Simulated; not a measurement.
Runs of the program on ThSi2. It takes space group P6/mmm (No. 191, hexagonal). The conventional cell has a = 3.985 Å, b = 3.985 Å, c = 4.220 Å, α = 90.00°, β = 90.00°, γ = 120.00°. Th (site symmetry 6/mmm) has 12 Si at 3.12 Å as nearest neighbours. Around Si (site symmetry -6m2) lie 3 Si at 2.30 Å.

```tsv
task	level	potentials or basis	spin	U	cell	k mesh	cutoff (eV)	gap on the mesh (eV)	pressure (GPa)	relaxed volume (Å³/atom)
relaxation of cell and atoms	PBE	all-electron LAPW, relativistic spinors	SOC, no magnetisation	-	relaxed	6 × 6 × 5	-	-	0.0	20.43
single point	LDA+U	all-electron LAPW, scalar-relativistic	off	Th f U = 6 eV	as given	8 × 8 × 6	212	none	6.3	-
relaxation of cell and atoms	BLYP	all-electron LAPW, scalar-relativistic	off	-	relaxed	8 × 8 × 6	-	-	0.0	(a)
single point	LDA	all-electron LAPW, scalar-relativistic	off	-	as given	8 × 8 × 6	212	none	1.5	-
single point	LDA+U	all-electron LAPW, scalar-relativistic	off	Th f U = 5 eV	as given	8 × 8 × 6	212	none	5.4	-
single point	LDA+U	all-electron LAPW, scalar-relativistic	off	Th f U = 2 eV	as given	8 × 8 × 6	212	none	2.9	-
single point	LDA+U	all-electron LAPW, scalar-relativistic	off	Th f U = 8 eV	as given	8 × 8 × 6	212	none	(b)	-
relaxation of cell and atoms	PBE	all-electron LAPW, scalar-relativistic	off	-	relaxed	8 × 8 × 6	-	-	0.0	20.46
```

Alike in all rows: smearing fermi-dirac 0.05 eV; basis error allowed 0.002 eV/atom.

Fill in the values left out.

(a) 21.67; (b) 7.8.

Caveats: spin-orbit coupling is left out, which moves the levels of the heavy elements (some runs); U is the effective U less J, on atomic orbitals that reach past the spheres (some runs); U without spin polarisation on a metal has little footing (some runs); the U is typed as a test and isn't derived for this compound (some runs); the k mesh is thin for a metal, which can move the energy by tens of meV per atom (some runs).

A k mesh can miss the band edges, and rows without SOC leave out spin-orbit coupling on Th.

A gap of «none» marks a metal or a gap under the smearing width.

The runs don't all hold the same shells in valence.

Wall-clock times with 3 atoms in the input: LDA single point, 3.1 s; LDA+U single point (4 runs), 4.1 to 4.7 s each; PBE cell relaxation, 18 s; BLYP cell relaxation, 19 s; PBE cell relaxation with spin-orbit coupling, 82 s. They ran on 4 threads of various AMD EPYC and Intel Xeon processors. Launch command: `dft run input.yaml --threads 4 --pin off --max-ram 12288MiB --backend cpu --events-out ev --progress --plain --runs-dir out`. The times give a sense of scale, and aren't a controlled comparison. The hosts were shared, and the program was a development build.
